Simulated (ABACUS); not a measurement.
Crystal: TiS2.

```
Ti S
1.0
     3.41200    0.00000    0.00000
    -1.70600    2.95488    0.00000
     0.00000    0.00000    5.69500
Ti S
1 2
Cartesian
  0.0000 0.0000 0.0000
  1.7060 0.9850 4.2713
  0.0000 1.9699 1.4238
```

| Item | Value |
| --- | --- |
| Program | ABACUS 3.10.1 |
| Task | single point |
| Functional | PBE |
| Potentials or basis | PseudoDojo NC SR 0.4.1 PBE standard |
| Cutoff | 1361 eV |
| Density cutoff | 5442 eV |
| Basis | DZP LCAO (the cutoffs set its grid) |
| k mesh | 9 × 9 × 5 |
| Occupations | fermi-dirac, width 0.05 eV |
| Spin | no spin polarisation |

On this cell: pressure 1.5 GPa; largest force 0.006 eV/Å; band gap on the k mesh none (metal or under the smearing width).

The same run follows on a disturbed copy (atoms moved at random, drawn with an rms of 0.05 Å):

```xyz
3
Lattice="3.4120 0.0000 0.0000 -1.7060 2.9549 0.0000 0.0000 0.0000 5.6950" Properties=species:S:1:pos:R:3 pbc="T T T"
Ti    0.0654   -0.0081   -0.0013
S     1.7165    0.9829    4.2682
S     0.0343    1.9488    1.4553
```

Question: What changes?

Answer: The energy (extrapolated to zero smearing) moves by +3.0 meV/atom; pressure 0.5 GPa; largest force 0.339 eV/Å; band gap on the k mesh none (metal or under the smearing width).

Forces in eV/Å, atoms in the order of the input:
```
Ti  -0.078 -0.010  0.224
S    0.124 -0.048  0.107
S   -0.046  0.058 -0.331
```

Stress tensor (GPa, compression positive):
```
 0.35  0.21 -0.64
 0.21  0.55  0.39
-0.64  0.39  0.69
```

Caveats: the atomic orbitals were generated for these runs and aren't a published set; the basis of atomic orbitals isn't converged, which shifts pressures, moduli and gaps.

Of two timed runs behind this (PBE single point; inputs of 3 atoms), the shorter took 5 s of wall time and the longer 7.6 s, on 4 MPI ranks of Intel Xeon Platinum 8581C (Emerald Rapids). Launch command: `OMP_NUM_THREADS=1 mpirun -np 4 abacus > log`. The hosts were shared with other jobs.
